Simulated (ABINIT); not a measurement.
The system is P2W.

```
W P
1.0
     4.25000   -1.58400    0.00000
     4.25000    1.58400    0.00000
    -3.66134    0.00000    6.50659
W P
2 4
Direct
  0.15820 0.15820 0.70650
  0.84180 0.84180 0.29350
  0.40120 0.40120 0.60320
  0.59880 0.59880 0.39680
  0.86200 0.86200 0.97590
  0.13800 0.13800 0.02410
```

| Item | Value |
| --- | --- |
| Program | ABINIT 10.8.3 (patched build) |
| Task | single point |
| Functional | PBEsol |
| Potentials or basis | JTH PAW PBE v2.0 |
| Cutoff | 544 eV |
| k mesh | 9 × 9 × 4 |
| Occupations | fermi-dirac, width 0.05 eV |
| Spin | no spin polarisation |

On this cell: pressure -2.1 GPa; largest force 0.158 eV/Å; band gap on the k mesh none (metal or under the smearing width).

The same run follows on a disturbed copy (atoms moved at random, drawn with an rms of 0.05 Å):

```
W P
1.0
     4.25000   -1.58400    0.00000
     4.25000    1.58400    0.00000
    -3.66134    0.00000    6.50659
W P
2 4
Cartesian
  -1.2826 -0.0031 4.6221
  6.0631 0.0194 1.9002
  1.1558 -0.0674 3.9519
  3.6223 -0.0056 2.6184
  3.7912 -0.0277 6.3242
  1.1299 0.0076 0.1443
```

Q: What changes?

A: The energy (extrapolated to zero smearing) moves by +14.8 meV/atom; pressure -1.7 GPa; largest force 1.178 eV/Å; band gap on the k mesh none (metal or under the smearing width).

Forces on the atoms (eV/Å):
```
W    0.546 -0.447 -0.943
W    0.268 -0.447  0.503
P    0.080  0.535 -0.386
P   -0.062  0.138 -0.181
P   -0.243  0.255  0.478
P   -0.590 -0.034  0.529
```

Stress tensor (GPa, compression positive):
```
-2.29  0.25 -0.45
 0.25 -2.35 -0.24
-0.45 -0.24 -0.42
```

Caveats: the PAW data sets were made with another functional, which shifts forces and pressure a little.

Cost: of two timed runs behind this (PBEsol single point; inputs of 6 atoms), the shorter took 95 s of wall time and the longer 3.1 min, on 4 MPI ranks of Arm Neoverse V2. Launch command: `mpirun --bind-to none -np 4 abinit run.abi > log 2>&1`. The hosts were shared with other jobs, which can slow a run.
